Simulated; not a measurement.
Energy and pressure of NiHg against volume, without spin

Computed with DFT PBEsol, scalar-relativistic, plane waves, PAW.

```
Ni Hg
1.0
     3.04354    0.00000    0.00000
     0.00000    3.04354    0.00000
     0.00000    0.00000    3.20158
Ni Hg
1 1
Direct
  0.50000 0.50000 0.50000
  0.00000 0.00000 0.00000
```

```json
{
 "plane-wave cutoff": "420 eV",
 "Γ-centred k-mesh": "14×14×14",
 "occupation rule": "Gaussian smearing, 0.1 eV",
 "spin treatment": "unpolarised"
}
```

The cell is scaled evenly at fixed fractional positions, V₀ being the volume of the cell shown; start: no spin polarisation. Energies are extrapolated to zero smearing. A spin-polarised state can lie lower, at larger volumes above all.

```csv
V/V₀,E above lowest (meV/atom),P (GPa)
1.000,0.0,-0.9
1.057,24.0,-7.8
1.132,101.1,-13.7
1.226,?,?
```

(1) Fill in the withheld rows.

Answers

(1) The withheld rows:

```csv
V/V₀,E above lowest (meV/atom),P (GPa)
1.226,241.0,-17.8
```

Cost: 4 runs of about 0.78 core-minutes in all, on Arm Neoverse V1 (shared hosts).